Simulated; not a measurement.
The system is MgSe.

```
Se Mg
1.0
     4.22147    0.00000    0.00000
    -2.11073    3.65590    0.00000
     0.00000    0.00000    6.81672
Se Mg
2 2
Direct
  0.33333 0.66667 0.37669
  0.66667 0.33333 0.87669
  0.33333 0.66667 0.99831
  0.66667 0.33333 0.49831
```

The cell comes from a database or a generator and needn't be the stable form of this composition.

Base run:

| Property | Result |
| --- | --- |
| Program | unnamed code |
| Functional | r2SCAN |
| Potentials or basis | all-electron LAPW, scalar-relativistic |
| Cutoff | 204 eV (chosen from the basis error) |
| Basis error allowed | 0.002 eV/atom |
| k mesh | 7 × 7 × 4 |
| Occupations | fermi-dirac, width 0.05 eV |
| Spin | no spin polarisation |

Its results: band gap on the k mesh 3.36 eV, direct; pressure 0.0 GPa; largest force 0.008 eV/Å.

Task: The run is repeated on the same cell with these changes: functional from r2SCAN to LDA. What comes out?

Result: Band gap on the k mesh 2.39 eV, direct; pressure -1.8 GPa; largest force 0.008 eV/Å.

r2SCAN gives the wider gap, since meta-GGAs in the generalised Kohn-Sham scheme recover part of the derivative discontinuity.

Wall time of the runs with 4 atoms in the input: LDA band structure, 18 s; r2SCAN band structure, 20 s. They ran on 2 threads of Arm Neoverse V2. The times give a sense of scale, and aren't a controlled comparison. The hosts were shared, and the program was a development build.
